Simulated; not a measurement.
**ZrO2 (Baddeleyite): a single-point run**

The task is a single point on ZrO2 (Baddeleyite) that gives the gradients at the nuclei.

Computed with an electronic-structure code (Kohn-Sham DFT, with the functional, basis and potentials that each input names, unless a step's input says otherwise).

## (1) The structure to begin with

It takes space group P2_1/c (No. 14, monoclinic). Conventional cell: a = 5.120 Å, b = 5.216 Å, c = 5.281 Å, α = 90.00°, β = 99.01°, γ = 90.00°. Zr (site symmetry 1) has 7 O at 2.04 to 2.24 Å as nearest neighbours. O (site symmetry 1) has 3 Zr at 2.04 to 2.16 Å as nearest neighbours. O (site symmetry 1) has 4 Zr at 2.16 to 2.24 Å as nearest neighbours.

Coordinates:

```xyz
12
Lattice="5.1200 0.0000 0.0000 0.0000 5.2160 0.0000 -0.8270 0.0000 5.2158" Properties=species:S:1:pos:R:3 pbc="T T T"
Zr    1.2375    0.2060    1.0880
Zr    3.4690    2.8140    1.5199
Zr    3.0554    5.0100    4.1278
Zr    0.8240    2.4020    3.6959
O     0.0840    1.7714    1.7630
O     4.6225    4.3794    0.8450
O     4.2090    3.4446    3.4529
O    -0.3295    0.8366    4.3709
O     1.9286    3.9678    2.5323
O     2.7779    1.3598    0.0756
O     2.3644    1.2482    2.6835
O     1.5151    3.8562    5.1402
```

## (2) The calculation

File input.yaml:

```yaml
crystal:
  lattice:
    - [5.12, 0.0, 0.0]
    - [0.0, 5.216, 0.0]
    - [-0.8270407579, 0.0, 5.2158378603]
  atoms:
    - { symbol: Zr, position: [0.2754, 0.0395, 0.2086] }
    - { symbol: Zr, position: [0.7246, 0.5395, 0.2914] }
    - { symbol: Zr, position: [0.7246, 0.9605, 0.7914] }
    - { symbol: Zr, position: [0.2754, 0.4605, 0.7086] }
    - { symbol: O, position: [0.071, 0.3396, 0.338] }
    - { symbol: O, position: [0.929, 0.8396, 0.162] }
    - { symbol: O, position: [0.929, 0.6604, 0.662] }
    - { symbol: O, position: [0.071, 0.1604, 0.838] }
    - { symbol: O, position: [0.4551, 0.7607, 0.4855] }
    - { symbol: O, position: [0.5449, 0.2607, 0.0145] }
    - { symbol: O, position: [0.5449, 0.2393, 0.5145] }
    - { symbol: O, position: [0.4551, 0.7393, 0.9855] }
kpoints:
  mp_grid: { grid: [4, 4, 4] }
scf:
  occupations: { method: fermi_dirac, width: 0.02 }
  max_iter: 80
hamiltonian:
  xc: pbe
  pseudopotentials: { kind: paw, frozen_core: stored }
  hubbard: { sites: [{ species: Zr, l: d, u_eff: -5.0 }] }
output:
  forces: true
  stress: true
  populations: true
  efg: { quadrupole_moments_barn: { Zr: -0.176, O: -0.02558 } }
```

Run with:

```bash
$ dft run input.yaml --threads 1 --pin off --max-ram 3072MiB --backend cpu --events-out ev --progress --plain --runs-dir out
```

Q: Will this input give a usable result? If not, why, and what should change?

This run ends as converged, with warnings (gradients without spin orbit). Convergence says nothing about whether the input makes sense.

Look at the input: hamiltonian.hubbard.sites is [{species: Zr, l: d, u_eff: -5.0}]. A U of this value distorts the shell's occupations and the levels near the Fermi energy.

The test: delete hamiltonian.hubbard.sites.

Timing: of two timed runs behind this (inputs of 12 atoms), the shorter needed 17 s of wall time and the longer 22 s, on one thread of Intel Xeon Platinum 8375C (Ice Lake). The hosts were shared, so the times are rough. The program was a development build.
